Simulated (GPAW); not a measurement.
# CdCl2 (R-3m) in GPAW: reference runs

How does CdCl2 come out in PBEsol? The cell is run as given.

All numbers are computed with GPAW 26.7.0; they aren't measurements. Logs are shortened: lines on timing, memory, paths and dates and some standing lists are left out, and cuts for length are marked. The log counts tension as positive stress, the text compression.

### 1 The crystal as given

It takes space group R-3m (No. 166, trigonal). The conventional cell has a = 3.850 Å, b = 3.850 Å, c = 17.460 Å, α = 90.00°, β = 90.00°, γ = 120.00°. Cd (site symmetry -3m) has 6 Cl at 2.66 Å as nearest neighbours. Cl (site symmetry 3m) has 3 Cd at 2.66 Å as nearest neighbours.

### 2 Single point, PBEsol

run.py

```python
from ase import Atoms
from ase.dft.bandgap import bandgap
from ase.io import write
from ase.units import Bohr, GPa
from gpaw import GPAW, PW, setup_paths
from gpaw.elf import elf_from_dft_calculation

setup_paths.insert(0, '.')

atoms = Atoms(['Cd', 'Cl', 'Cl'],
              cell=[[1.925, 1.1113992682, 5.82],
                    [-1.925, 1.1113992682, 5.82],
                    [0.0, -2.2227985364, 5.82]],
              scaled_positions=[[0.0, 0.0, 0.0],
                                [0.75, 0.75, 0.75],
                                [0.25, 0.25, 0.25]],
              pbc=True)

calc = GPAW(mode=PW(600),
            xc='PBEsol',
            kpts={'size': (8, 8, 8), 'gamma': True},
            occupations={'name': 'fermi-dirac', 'width': 0.05},
            nbands=24,
            convergence={'density': 1e-05, 'energy': 1e-05},
            maxiter=150,
            txt='gpaw.txt')
atoms.calc = calc
energy = atoms.get_potential_energy()
forces = atoms.get_forces()
stress = atoms.get_stress()
calc.write('gs.gpw')
write('result.traj', atoms)
print(f'Energy: {energy:.6f} eV')
print('Forces (eV/A):')
print(forces.round(4))
print('Stress (GPa):', (stress / GPa).round(3))
print('Fermi level:', round(calc.get_fermi_level(), 4), 'eV')
print(f'Gap: {bandgap(calc)[0]:.4f} eV, direct: {bandgap(calc, direct=True)[0]:.4f} eV')

# fields on the real-space grid
write('density.cube', atoms, data=calc.get_pseudo_density() * Bohr**3)
write('potential.cube', atoms, data=calc.get_electrostatic_potential())
write('elf.cube', atoms, data=elf_from_dft_calculation(calc).data)
```

Potentials or basis: PAW data sets generated in the run's folder for this functional, pw.

Launch:

```sh
> gpaw-setup -f PBEsol Cd Cl
> OMP_NUM_THREADS=1 python run.py
```

gpaw.txt:

```text
__  _  _
 | _ |_)|_||  |
 |__||  | ||/\| - 26.7.0

Input parameters:
  mode=PW(ecut=600.0),
  convergence={'density': 1e-05, 'energy': 1e-05},
  kpts=MonkhorstPack(size=(8, 8, 8), gamma=True),
  maxiter=150,
  nbands=24,
  occupations=Occupations(name='fermi-dirac', width=0.05),
  xc=XC(name='PBEsol')

Diagonalizing LCAO Hamiltonian
Converting LCAO to pw mode

       Cl

       Cl

       Cd

Atoms  # Å, Bohr magnetons
|   | symbol |        x |        y |         z |    initial magnetic moments |
|---|--------|----------|----------|-----------|-----------------------------|
| 0 |     Cd | 0.000000 | 0.000000 |  0.000000 | ( 0.0000,  0.0000,  0.0000) |
| 1 |     Cl | 0.000000 | 0.000000 | 13.095000 | ( 0.0000,  0.0000,  0.0000) |
| 2 |     Cl | 0.000000 | 0.000000 |  4.365000 | ( 0.0000,  0.0000,  0.0000) |

Unit cell  # Å
| periodic |         x |         y |        z |  lengths |    angles |
|----------|-----------|-----------|----------|----------|-----------|
|      yes |  1.925000 |  1.111399 | 5.820000 | 6.230027 | 35.996439 |
|      yes | -1.925000 |  1.111399 | 5.820000 | 6.230027 | 35.996439 |
|      yes |  0.000000 | -2.222799 | 5.820000 | 6.230027 | 35.996439 |

Number of symmetries: 12
Symmetry operations  # r_c * U_cc + t_c -> r_c
|    | kind |            matrix            |
|----|------|------------------------------|
|  0 |  E   |  1, 0, 0,  0, 1, 0,  0, 0, 1 |
|  1 |  σ   |  1, 0, 0,  0, 0, 1,  0, 1, 0 |
|  2 |  σ   |  0, 1, 0,  1, 0, 0,  0, 0, 1 |
|  3 |  C3  |  0, 1, 0,  0, 0, 1,  1, 0, 0 |
|  4 |  C3  |  0, 0, 1,  1, 0, 0,  0, 1, 0 |
|  5 |  σ   |  0, 0, 1,  0, 1, 0,  1, 0, 0 |
|  6 |  C2  |  0, 0,-1,  0,-1, 0, -1, 0, 0 |
|  7 |  S6  |  0, 0,-1, -1, 0, 0,  0,-1, 0 |
|  8 |  S6  |  0,-1, 0,  0, 0,-1, -1, 0, 0 |
|  9 |  C2  |  0,-1, 0, -1, 0, 0,  0, 0,-1 |
| 10 |  C2  | -1, 0, 0,  0, 0,-1,  0,-1, 0 |
| 11 |  i   | -1, 0, 0,  0,-1, 0,  0, 0,-1 |

BZ-sampling:
  Number of BZ points: 512
  Number of IBZ points: 65

  Monkhorst-Pack size: [8, 8, 8]
  Monkhorst-Pack shift: [0.0625, 0.0625, 0.0625]

K-points  # in reciprocal-cell coordinates
|     |                                coordinates |     weight |
|-----|--------------------------------------------|------------|
|   0 | (  0.00000000,   0.00000000,   0.00000000) | 0.00195312 |
|   1 | (  0.12500000,   0.00000000,  -0.12500000) | 0.01171875 |
|   2 | (  0.12500000,   0.00000000,   0.00000000) | 0.01171875 |
|   3 | (  0.12500000,   0.12500000,  -0.12500000) | 0.01171875 |
|   4 | (  0.12500000,   0.12500000,   0.00000000) | 0.01171875 |
|   5 | (  0.12500000,   0.12500000,   0.12500000) | 0.00390625 |
|   6 | (  0.25000000,  -0.12500000,  -0.12500000) | 0.01171875 |
|   7 | (  0.25000000,   0.00000000,  -0.25000000) | 0.01171875 |
|   8 | (  0.25000000,   0.00000000,  -0.12500000) | 0.02343750 |
|   9 | (  0.25000000,   0.00000000,   0.00000000) | 0.01171875 |
| ... |                                            |            |
|  64 | (  0.50000000,   0.50000000,   0.50000000) | 0.00195312 |

Plane wave coefficients: 2555
Cutoff: 600.0 eV

Spin-components: 1 (collinear spins)
Bands:           24
Projectors:      16
Spin-degeneracy: 2
Datatype:        complex128

Parallelization:
  kpt:    1
  domain: 1
  band:   1

Density:
  Valence electrons: 26.0
  Components: 1
  Grid points: [36 36 36]
  Charge: 0.0  # |e|

Potential:
  Grid points: [36 36 36]

species:
  Cd:
    name:    Cadmium
    Z:       48.0
    valence: 12
    core:    36
    charge:  0.0  # [|e|]
    compensation charges:
      type: gauss
      rc: 0.38  # [Å]
      lmax: 2
    cutoffs:
      filter: 2.12  # [Å]
      core: 2.62  # [Å]
    projectors
    | kind |    occ | energy [eV] | rcut [Å] |
    |------|--------|-------------|----------|
    |   5s |  2.000 |      -5.696 |    1.191 |
    |   5p |  0.000 |      -1.145 |    1.228 |
    |   4d | 10.000 |     -11.735 |    1.164 |
    |    s |        |      21.516 |    1.191 |
    |    p |        |      26.066 |    1.228 |
    |    d |        |      15.476 |    1.164 |

    Using partial waves for Cd as LCAO basis

  Cl:
    name:    Chlorine
    Z:       17.0
    valence: 7
    core:    10
    charge:  0.0  # [|e|]
    compensation charges:
      type: gauss
      rc: 0.25  # [Å]
      lmax: 2
    cutoffs:
      filter: 1.40  # [Å]
      core: 1.49  # [Å]
    projectors
    | kind |    occ | energy [eV] | rcut [Å] |
    |------|--------|-------------|----------|
    |   3s |  2.000 |     -20.615 |    0.794 |
    |   3p |  5.000 |      -8.561 |    0.794 |
    |    s |        |       6.597 |    0.794 |
    |    p |        |      18.651 |    0.794 |
    |    d |        |       0.000 |    0.794 |

    Using partial waves for Cl as LCAO basis

Reference energy: -177174.518728  # eV

eigensolver:
[... 26 lines left out ...]
convergence criteria:
- Maximum integral of absolute [dens]ity change: 1e-05 electrons / valence electron
- Maximum [total energy] change in last 3 cyles: 1e-05 eV / valence electron
- Maximum integral of absolute [eigenst]ate change: 4e-08 eV^2 / valence electron
maximum number of iterations: 150

SCF iterations
|iter     | |      energy | eigst |  dens |
|---------|-|-------------|-------|-------|
|iter:   1| |   -9.153819 | -0.56 |       |
|iter:   2| |   -9.026990 | -2.01 | -1.22 |
|iter:   3| |   -8.576670 | -1.46 | -1.26 |
|iter:   4| |   -8.567955 | -3.27 | -1.81 |
|iter:   5| |   -8.567681 | -4.40 | -2.31 |
|iter:   6| |   -8.567650 | -5.03 | -2.87 |
|iter:   7| |   -8.567650c| -6.50 | -3.51 |
|iter:   8| |   -8.567650c| -7.73c| -4.13 |
|iter:   9| |   -8.567650c| -7.83c| -4.61 |
|iter:  10| |   -8.567650c| -8.73c| -5.62c|

Converged in 10 steps
Energy contributions relative to reference atoms: (reference = -177174.518728)

Energy contributions:
  Kinetic:          19.567059
  Coulomb:         -18.050538
  Zero:              0.099555
  External:          0.000000
  Xc:              -10.183727
  Entropy:          -0.000000
  Spinorbit:         0.000000
  ----------------------------
  Free energy:      -8.567650
  Extrapolated:     -8.567650

dipole moment: (0.000000, -0.000000, -56.991194)  # |e|*Ang

Fermi level: 2.878
Eigenvalues  # (at kpt = [0.000, 0.000, 0.000])
| band index |      eig [eV] | occ [0-2] |
|------------|---------------|-----------|
|          0 |       -12.423 |     2.000 |
|        ... |               |           |
|          5 |        -4.736 |     2.000 |
|          6 |        -4.736 |     2.000 |
|          7 |        -1.770 |     2.000 |
|          8 |         0.678 |     2.000 |
|          9 |         0.678 |     2.000 |
|         10 |         1.108 |     2.000 |
[... 8 lines left out ...]
|         19 |        12.918 |     0.000 |
|         20 |        14.004 |     0.000 |
|        ... |               |           |
|         23 |        16.146 |     0.000 |

Gap: 3.260 eV
Transition (v -> c):
  (s=0, k=60, n=12, [0.50, 0.50, 0.00]) -> (s=0, k=0, n=13, [0.00, 0.00, 0.00])
Direct/indirect transitions are different
Direct gap: 3.485 eV
Transition at: (s=0, k=0, n=12, [0.00, 0.00, 0.00])

Forces  # eV/Ang
|        x |        y |        z |
|----------|----------|----------|
|  0.00000 | -0.00000 |  0.00000 |  # Cd   0
| -0.00000 |  0.00000 | -0.33279 |  # Cl   1
|  0.00000 | -0.00000 |  0.33279 |  # Cl   2

Stress tensor  # eV/Ang^3
|        x |        y |        z |
|----------|----------|----------|
| 0.010406 | 0.000000 | 0.000000 |
| 0.000000 | 0.010406 | 0.000000 |
| 0.000000 | 0.000000 | 0.008374 |

# Writing to gs.gpw (mode='')
```

Run time: 2.4 min. Hardware: 1 thread of Arm Neoverse V1, shared host; peak memory 0.28 GiB.

Results:

* Free energy: -8.5677 eV
* Pressure: -1.6 GPa
* Largest force: 0.333 eV/Å
* Band gap on the k mesh: 3.26 eV, indirect (least direct gap 3.49 eV)

Forces on the atoms (eV/Å):
```
Cd   0.000  0.000  0.000
Cl   0.000  0.000 -0.333
Cl   0.000  0.000  0.333
```

Caveat: the cell's inner coordinates are idealised or old, which leaves forces on the atoms; the program warned that so skewed a cell can give wrong results.
